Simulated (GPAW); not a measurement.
# NbSiAs in GPAW: convergence with plane-wave cutoff (eV)

The system is NbSiAs.

```xyz
6
Lattice="3.4908 0.0000 0.0000 0.0000 3.4908 0.0000 0.0000 0.0000 7.8992" Properties=species:S:1:pos:R:3 pbc="T T T"
Nb    0.0000    1.7454    5.8786
Nb    1.7454    0.0000    2.0206
As    0.0000    1.7454    3.0673
As    1.7454    0.0000    4.8319
Si    1.7454    1.7454    0.0000
Si    0.0000    0.0000    0.0000
```

```yaml
Program: GPAW 26.7.0
Task: convergence study
Functional: RPBE
Potentials_or_basis: the program's PAW data sets (release 1.2.1) made for this functional
Cutoff: 200 eV
Basis: pw
k_mesh: 5 × 5 × 2
Occupations: fermi-dirac, width 0.05 eV
Spin: no spin polarisation
```

These are the settings of the first run; the series varies plane-wave cutoff (eV), with any setting tied to it.

Hardware: 1 thread of Arm Neoverse V1 (shared host).

The values tried are 200, 250, 300, 350, 400, 500, 600, 800, 1000, loosest first. From which on does the pressure stay within 0.1 GPa of the tightest run that finished?

From 500 on.

```
plane-wave cutoff (eV)  energy less the tightest run, at zero smearing (meV/atom)  pressure (GPa)  largest force (eV/Å)  SCF cycles  CPU time (s)  peak memory (GiB)
                   200                                                     166.91            1.98                 0.197          11           9.9               0.14
                   250                                                      74.23            3.02                 0.201          11            13               0.15
                   300                                                      30.63            4.05                 0.196          11            13               0.15
                   350                                                      12.00            4.72                 0.201          11            17               0.16
                   400                                                       5.17            5.02                 0.197          11            24               0.17
                   500                                                       1.57            5.17                 0.198          11            27               0.19
                   600                                                       0.57            5.20                 0.198          11            30                0.2
                   800                                                       0.09            5.22                 0.198          11            53               0.25
                  1000                                                       0.00            5.22                 0.198          11            74                0.3
```

Against the tightest run, the energy stays within 1 meV/atom from 600 on; the largest force stays within 0.005 eV/Å from 200 on. The tightest run that finished is the yardstick and may itself not be fully converged.

Caveat, for the tightest run too: the k mesh is coarse (spacing up to 0.40 Å⁻¹), so the values aren't converged.
